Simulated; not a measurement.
The system is KMnF3.

```xyz
5
Lattice="4.1893 0.0000 0.0000 0.0000 4.1893 0.0000 0.0000 0.0000 4.1893" Properties=species:S:1:pos:R:3 pbc="T T T"
Mn    0.0000    0.0000    0.0000
K     2.0947    2.0947    2.0947
F     0.0000    0.0000    2.0947
F     0.0000    2.0947    0.0000
F     2.0947    0.0000    0.0000
```

Base run:

- Program: an electronic-structure code
- Functional: r2SCAN
- Potentials or basis: all-electron LAPW, scalar-relativistic
- Cutoff: 349 eV (chosen from the basis error)
- Basis error allowed: 0.002 eV/atom
- k mesh: 6 × 6 × 6
- Occupations: fermi-dirac, width 0.05 eV
- Spin: collinear spin, ferromagnetic start
- Starting moments: [4.0, 0.0, 0.0, 0.0, 0.0] μB

Its results: band gap on the k mesh 2.03 eV, indirect (least direct gap 3.44 eV); pressure -0.3 GPa; net moment 5.00 μB per cell; site moments Mn +4.54; K -0.00; F +0.07 μB.

Q: The run is repeated on the same cell with these changes: functional from r2SCAN to PBEsol. What comes out?

A: Band gap on the k mesh 1.06 eV, indirect (least direct gap 1.97 eV); pressure -0.4 GPa; net moment 5.00 μB per cell; site moments Mn +4.46; K +0.00; F +0.08 μB.

r2SCAN gives the wider gap, since meta-GGAs in the generalised Kohn-Sham scheme recover part of the derivative discontinuity.

Caveats: a cell with one magnetic atom can't hold antiferromagnetic order, which such compounds often take.

Wall times with 5 atoms in the input: PBEsol band structure, 11 s; r2SCAN band structure, 16 s. They ran on 4 threads of Intel Xeon 6975P-C (Granite Rapids). Launch command: `dft run input.yaml --threads 4 --pin off --max-ram 14336MiB --backend cpu --events-out ev --progress --plain --runs-dir out`. Each time covers all that its run computed. The hosts were shared with other jobs. The program was a development build.
